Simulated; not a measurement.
BaSn2 under strains and displacements

Theory: DFT PBEsol, scalar-relativistic, plane waves, PAW.

Settings: cutoff 420 eV, Γ-centred mesh 12×12×8 on the computed 3-atom cell, Gaussian smearing of 0.10 eV; no spin polarisation.

Reference cell:

```xyz
3
Lattice="4.6520 0.0000 0.0000 -2.3260 4.0288 0.0000 0.0000 0.0000 5.5460" Properties=species:S:1:pos:R:3 pbc="T T T"
Ba    0.0000    0.0000    2.7730
Sn    2.3260    1.3429    4.9744
Sn    0.0000    2.6858    0.5716
```

Each variant moves atoms of this cell by the vectors given, if any (Å), and then applies a symmetric strain (tensor components, Cartesian axes). The reference cell isn't relaxed at this level. Energies are per atom at zero smearing, counted from the lowest variant. Pressure is positive in compression.

1. strain (xx yy zz yz xz xy, %) -1.86 -1.86 -0.36 0.00 0.00 0.00; moves: Sn2 (0.000, 0.000, -0.037); Sn3 (0.000, 0.000, 0.037)
2. strain (xx yy zz yz xz xy, %) 3.61 3.61 -2.39 0.00 0.00 0.00; moves: Sn2 (0.000, 0.000, -0.037); Sn3 (0.000, 0.000, 0.037)
3. strain (xx yy zz yz xz xy, %) 0.73 0.73 3.73 0.00 0.00 0.00; moves: Sn2 (0.000, 0.000, 0.306); Sn3 (0.000, 0.000, -0.306)
4. strain (xx yy zz yz xz xy, %) -2.37 -2.37 -5.37 0.00 0.00 0.00; moves: Sn2 (0.000, 0.000, 0.037); Sn3 (0.000, 0.000, -0.037)
5. strain (xx yy zz yz xz xy, %) -0.26 -0.26 -1.76 0.00 0.00 0.00; moves: Sn2 (0.000, 0.000, 0.122); Sn3 (0.000, 0.000, -0.122)
6. strain (xx yy zz yz xz xy, %) 5.92 5.92 -0.08 0.00 0.00 0.00; moves: Sn2 (0.000, 0.000, -0.122); Sn3 (0.000, 0.000, 0.122)

```json
{"result": "A", "ΔE (meV/atom)": "30.4", "P (GPa)": "1.25", "largest force (eV/Å)": "0.82", "gap on mesh (eV)": "0"}
{"result": "B", "ΔE (meV/atom)": "0.0", "P (GPa)": "1.58", "largest force (eV/Å)": "0.20", "gap on mesh (eV)": "0"}
{"result": "C", "ΔE (meV/atom)": "6.8", "P (GPa)": "-2.14", "largest force (eV/Å)": "0.20", "gap on mesh (eV)": "0"}
{"result": "D", "ΔE (meV/atom)": "168.5", "P (GPa)": "0.03", "largest force (eV/Å)": "1.00", "gap on mesh (eV)": "0"}
{"result": "E", "ΔE (meV/atom)": "83.8", "P (GPa)": "-3.90", "largest force (eV/Å)": "0.80", "gap on mesh (eV)": "0.16"}
{"result": "F", "ΔE (meV/atom)": "36.3", "P (GPa)": "4.67", "largest force (eV/Å)": "0.46", "gap on mesh (eV)": "0"}
```

Which variant gave which result?

A is 5, B is 1, C is 2, D is 3, E is 6, F is 4.

Spin-orbit coupling is left out, which matters for the bands of heavy elements.

Run times: 6 timed runs behind this (PBEsol single point; inputs of 3 atoms) took 40 to 51 s of wall time each (median 43 s), on one thread (processor not recorded). Launch command: `dft run input.yaml --threads 1 --pin off --max-ram 1331MiB --backend cpu --events-out ev --progress --plain --runs-dir out`. The program was a development build.
